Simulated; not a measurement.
Band gaps in eV at fixed geometries, by all-electron LAPW (scalar-relativistic unless marked SOC). Gaps are the smallest found on the k mesh and a high-symmetry path, without spin polarisation; semilocal functionals give too small gaps, and those under 0.4 eV may close off the mesh.

Columns without SOC leave out spin–orbit coupling, which matters for heavy atoms.

Geometries are held fixed; prototypes and MP cells needn't be known phases:

AlAs: F-43m, a = 5.66 Å, b = 5.66 Å, c = 5.66 Å, α = 90.00°, β = 90.00°, γ = 90.00°; Al 4a (0.000 0.000 0.000), As 4c (0.250 0.250 0.250); COD 1540257, reported; 10×10×10 mesh, smearing 0.05 eV
InF: F-43m, a = 6.01 Å, b = 6.01 Å, c = 6.01 Å, α = 90.00°, β = 90.00°, γ = 90.00°; In 4a (0.000 0.000 0.000), F 4d (0.250 0.250 0.750); zincblende type, relaxed by us; 13×13×13 mesh, smearing 0.05 eV
BeTe: F-43m, a = 5.54 Å, b = 5.54 Å, c = 5.54 Å, α = 90.00°, β = 90.00°, γ = 90.00°; Be 4a (0.000 0.000 0.000), Te 4c (0.250 0.250 0.250); COD 9008838, reported, may be off; 11×11×11 mesh, smearing 0.05 eV
CsCl: F-43m, a = 7.82 Å, b = 7.82 Å, c = 7.82 Å, α = 90.00°, β = 90.00°, γ = 90.00°; Cs 4a (0.000 0.000 0.000), Cl 4d (0.250 0.250 0.750); zincblende type, relaxed by us; 10×10×10 mesh, smearing 0.03 eV
LaN: F-43m, a = 5.61 Å, b = 5.61 Å, c = 5.61 Å, α = 90.00°, β = 90.00°, γ = 90.00°; La 4a (0.000 0.000 0.000), N 4d (0.250 0.250 0.750); zincblende type, relaxed by us; 11×11×11 mesh, smearing 0.05 eV

| compound | PBE | LDA | PBEsol | r²SCAN | PBE + SOC |
| --- | --- | --- | --- | --- | --- |
| AlAs (F-43m) | 1.44 | 1.35 | 1.33 | ? | 1.35 |
| InF (F-43m) | 1.85 | 1.81 | 1.78 | 1.99 | 1.83 |
| BeTe (F-43m) | 1.86 | 1.77 | 1.75 | 2.22 | 1.57 |
| CsCl (F-43m) | 4.33 | 4.09 | 4.40 | ? | 4.29 |
| LaN (F-43m) | ? | 1.00 | 1.06 | ? | 1.09 |

(1) What belongs in the row "AlAs (F-43m)", column "r²SCAN"?

(2) Give the missing entry: row "CsCl (F-43m)", column "r²SCAN".

(3) What belongs in the row "LaN (F-43m)", column "PBE"?

(4) Fill in "r²SCAN" for the row "LaN (F-43m)".

## Answers

(1) 1.80.

(2) 4.93.

(3) 1.17.

(4) 1.51.

Timing: 24 timed runs behind this (inputs of 2 atoms) needed 13 s to 2.8 min of wall time each (median 28 s), on one thread of Arm Neoverse V2 (where recorded). Launch command of the longest: `dft run input.yaml --threads 1 --pin off --max-ram 2048MiB --backend cpu --events-out ev --progress --plain --runs-dir out`. Some hosts were shared, and the program was a development build.
